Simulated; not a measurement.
LaCoO3 (Pm-3m) from a database of computed structures, relaxed with r2SCAN, was run under altered settings. All numbers are computed, without spin polarisation but where a row says otherwise.

```xyz
5
Lattice="3.7896 0.0000 0.0000 0.0000 3.7896 0.0000 0.0000 0.0000 3.7896" Properties=species:S:1:pos:R:3 pbc="T T T"
La    1.8948    1.8948    1.8948
Co    0.0000    0.0000    0.0000
O     1.8948    0.0000    0.0000
O     0.0000    1.8948    0.0000
O     0.0000    0.0000    1.8948
```

The base run's other keys:
```yaml
kpoints:
  mp_grid: { grid: [4, 4, 4] }
hamiltonian:
  xc: hse06
scf:
  occupations: { method: fermi_dirac, width: 0.02 }
  n_extra_bands: 5
```

It takes 24 iterations with 1045 plane waves at 420 eV and 10 k points, and leaves a mean stress of -2.49 GPa. The gap over this mesh is 2.393 eV. It ran on 4 threads of Arm Neoverse N1, on a shared host.

Outcomes, with energy and stress as changes against the base:
```csv
setting,outcome,ΔF (meV/atom),Δ mean stress (GPa),gap on the mesh (eV),iterations,wall time
"PBE hybrid, exx coeff 0.2, unscreened",converged,–,+1.3,2.354,34,29 s
"PBE hybrid, exx coeff 1.5, omega 0.5 1/Å",refused,–,–,–,–,0.04 s
hamiltonian.dispersion: d3bj,converged,-349,-5.3,2.393,24,27 s
```
A dash marks a value that wasn't obtained or can't be compared. Stress is positive in compression. The base took 27 s.

- PBE hybrid, exx coeff 0.2, unscreened. That is 20 % exact exchange, at all ranges, against HSE06's 25 % screened at 0.208 1/Å. The mean stress moves by +1.3 GPa and the gap on the mesh by -0.039 eV (to 2.354). Totals of different functionals aren't comparable.
- PBE hybrid, exx coeff 1.5, omega 0.5 1/Å. The input is refused before any iteration. Error: invalid value for `hamiltonian.xc.exx.coeff`: must be finite and in (0, 1]; got 1.5
- hamiltonian.dispersion: d3bj. The free energy moves by -349 meV an atom, the mean stress by -5.3 GPa and the gap on the mesh by 0.000 eV (to 2.393). A pairwise correction adds to energy, forces and stress and leaves the bands alone.

The runs are scalar-relativistic, without spin-orbit coupling.

The program warns that its thresholds are loose for a hybrid's stress.

The meshes of the hybrids are coarse, so their gaps aren't converged to the digits shown.
